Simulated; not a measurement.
# Te2Mo: a relaxation, part 1 of 2

Aim: relax the cell and atoms of Te2Mo.

Program: an electronic-structure code. Level of theory: DFT PBE+D3(BJ), scalar-relativistic, plane waves, PAW. These are calculated values, not measurements.

4 further runs of the same task are left out: 4 set aside as unsound or not needed.

**Measured values to compare with.**

Refinement of the X-ray pair distribution function of a ground, Te-flux-grown powder at 300 K gives a = 3.5186 Å and c = 13.9631 Å [11]. The smallest, indirect gap was measured in three ways on crystals grown by chemical vapour transport: 0.83 ± 0.05 eV from the threshold voltages of ionic-liquid-gated flakes at 270 K, 0.88 ± 0.05 eV from the extrapolated optical absorption edge at room temperature, and 0.96 ± 0.02 eV from tunnelling band onsets at 77 K [3]. The errors stand for band tails, the unknown energy of the phonon involved and sample-to-sample scatter, respectively [3]. Cooling widens the gap, which may explain part of the higher tunnelling value. Ellipsometry on exfoliated multilayers places the A exciton at 1.062 eV [10]; this is a bound state, so it lies below the direct quasiparticle gap. At 1550 nm the refractive index is about 4.84 in-plane and 3.3 out-of-plane [10], the latter being harder to determine by this technique. Photoemission from bulk-like flakes at 30–40 K gives a valence-band splitting at K of 252 meV, larger than in the monolayer and bilayer [8]. The splitting contains both spin-orbit and interlayer coupling, so a scalar-relativistic calculation is no match for it. The hole mass fitted at K along Γ–K is 1.56 m₀, about 2.5 times the value calculated in the same paper [8]; it depends on the fit range and should be used with caution.

Room-temperature Raman spectra of commercial crystals show E₂g² at 26.9, E₁g at 119.6 (edge plane only), A₁g at 173.3 and E₂g¹ at 234.0 cm⁻¹ with 632.8 nm excitation [1]. With 488 nm excitation, A₁g is at 174.47 cm⁻¹ and the high-frequency in-plane mode, there labelled E₂g², at 235.80 cm⁻¹ [2]; the two sets thus differ by 1–2 cm⁻¹. Bands at 143.3, 183.4, 201.7 and 207.4 cm⁻¹ are assigned to second-order processes at M [1] and are not zone-centre frequencies. The silent bulk modes B₂g (40.3 cm⁻¹), E₂u (117.2 cm⁻¹) and B₁u (168.9 cm⁻¹) are derived from a force-constant fit to N-layer Raman data [4]. The infrared-active E₁u mode appears at 235 cm⁻¹ in absorption spectra taken under pressure [5]. Resistivity indicates metallization at 15 GPa [6]. Muon spin rotation finds a local field that saturates at 200 mT at low temperature, read as long-range magnetic order below about 40 K [11]. A later study concludes that the host has no intrinsic magnetic order and that the signal comes from a magnetic muonium state [7]; on that reading the field does not describe the undisturbed crystal. In a few-layer film on sapphire with Te:Mo = 1.91, the Mo 3d₅/₂ and 3d₃/₂ binding energies are 227.8 and 230.9 eV, and those of Te 3d₅/₂ and 3d₃/₂ are 572.4 and 582.8 eV [9]. The separation of the two 3d₅/₂ levels, 344.7 eV [9], does not depend on the energy reference and is the safer quantity to compare.

Sources

[1] "Polarization analysis of first- and second-order Raman scattering from MoTe$_2$ single crystal" (2016, arXiv:1612.06218)
[2] "MBE growth of 2H-MoTe2 and 1T'-MoTe2 on 3D substrates" (2017, arXiv:1705.00651)
[3] "Surface transport and band gap structure of exfoliated 2H-MoTe$_2$ crystals" (2014, arXiv:1407.1219)
[4] "Unified description of the optical phonon modes in $N$-layer MoTe$_2$" (2015, arXiv:1509.02823)
[5] "Broadband infrared study of pressure-tunable Fano resonance and metallization transition in 2H-MoTe2" (2022, doi:10.1038/s41598-022-22089-0)
[6] "Superconductivity in Weyl Semimetal Candidate MoTe2" (2015, arXiv:1508.03502)
[7] "Hydrogen-impurity induced unconventional magnetism in semiconducting molybdenum ditelluride" (2022, arXiv:2206.03051)
[8] "Direct Measurement of the Electronic Structure and band gap nature of atomic-layer-thick 2H-MoTe2" (2020, arXiv:2001.05894)
[9] "Structural and Electrical Properties of MoTe$_2$ and MoSe$_2$ Grown by Molecular Beam Epitaxy" (2016, arXiv:1603.02656)
[10] "Optical Constants of Several Multilayer Transition Metal Dichalcogenides Measured by Spectroscopic Ellipsometry in the 300–1700 nm Range: High Index, Anisotropy, and Hyperbolicity" (2022, doi:10.1021/acsphotonics.2c00433)
[11] "Magnetism in Semiconducting Molybdenum Dichalcogenides" (2017, arXiv:1711.05392)

Compared below:

“MBE growth of 2H-MoTe2 and 1T'-MoTe2 on 3D substrates”, 2017, arxiv:1705.00651 quotes, for a bulk crystal of Te2Mo: lattice constant a 3.52085 Å; lattice constant c 13.9664 Å.

How close the calculation comes is told below.

**1. The structure to begin with**

It takes space group P6_3/mmc (No. 194, hexagonal). The conventional cell has a = 3.518 Å, b = 3.518 Å, c = 13.974 Å, α = 90.00°, β = 90.00°, γ = 120.00°. Te (site symmetry 3m) has 3 Mo at 2.72 Å as nearest neighbours. Mo (site symmetry -6m2) is surrounded by 6 Te at 2.72 Å.

Coordinates:

```cif
data_structure
_symmetry_space_group_name_H-M 'P 1'
_symmetry_Int_Tables_number 1
_cell_length_a 3.5182
_cell_length_b 3.5182
_cell_length_c 13.9736
_cell_angle_alpha 90.000
_cell_angle_beta 90.000
_cell_angle_gamma 120.000
_cell_volume 149.79
loop_
_atom_site_label
_atom_site_type_symbol
_atom_site_fract_x
_atom_site_fract_y
_atom_site_fract_z
_atom_site_occupancy
Te1 Te 0.33333 0.66667 0.62100 1
Te2 Te 0.66667 0.33333 0.12100 1
Te3 Te 0.33333 0.66667 0.87900 1
Te4 Te 0.66667 0.33333 0.37900 1
Mo1 Mo 0.33333 0.66667 0.25000 1
Mo2 Mo 0.66667 0.33333 0.75000 1
```

The structure comes from the Crystallography Open Database.

**2. A first look at the start**

input.yaml reads:

```yaml
crystal:
  lattice:
    - [3.5182, 0.0, 0.0]
    - [-1.7591, 3.0468505756, 0.0]
    - [0.0, 0.0, 13.9736]
  atoms:
    - { symbol: Te, position: [0.3333333333, 0.6666666667, 0.621] }
    - { symbol: Te, position: [0.6666666667, 0.3333333333, 0.121] }
    - { symbol: Te, position: [0.3333333333, 0.6666666667, 0.879] }
    - { symbol: Te, position: [0.6666666667, 0.3333333333, 0.379] }
    - { symbol: Mo, position: [0.3333333333, 0.6666666667, 0.25] }
    - { symbol: Mo, position: [0.6666666667, 0.3333333333, 0.75] }
basis:
  ecutwfc: 420
kpoints:
  mp_grid: { grid: [6, 6, 2] }
hamiltonian:
  xc: pbe
  dispersion: d3bj
scf:
  occupations: { method: gaussian, width: 0.1 }
output:
  forces: true
  stress: true
  eigenvalues: true
```

The run is started by

```
> dft run input.yaml --threads 8 --pin off --max-ram 22528MiB --backend cpu --events-out ev --progress --plain --runs-dir out
```

What it wrote (excerpt; [...] marks lines left out):

```text
[...]
SCF converged after 7 iterations
Free energy (F): -37836.614248 eV
[...]
E sigma→0 (E₀):  -37836.614248 eV
Fermi energy:    12.879286 eV
[...]
--- Forces (eV/Å), atoms counted from 1 ---
  atom   1  Te     0.00000000     0.00000000    -0.17049024
  atom   2  Te     0.00000000    -0.00000000    -0.17049024
  atom   3  Te     0.00000000     0.00000000     0.17049024
  atom   4  Te    -0.00000000    -0.00000000     0.17049024
  atom   5  Mo     0.00000000     0.00000000     0.00000000
  atom   6  Mo     0.00000000    -0.00000000     0.00000000
[...]
--- Stress (GPa, compression-positive) ---
       -0.747143       0.000000       0.000000
        0.000000      -0.747143       0.000000
        0.000000       0.000000      -0.097021
  P = ⅓ Tr σ = -0.5304 GPa (-5.304 kbar)
--- Band table (eV; the first three rows and the last of 14) ---
[...]
```

Wall time 0.91 s (8 threads of Arm Neoverse V2, shared host); peak memory 0.68 GiB.

From the probe: pressure -0.5 GPa, largest force 0.17 eV/Å, gap on this mesh 0.83 eV. By this gap the next run takes a mesh of 9×9×2 and a smearing of 0.02 eV.

(Continued in part 2 of 2.)
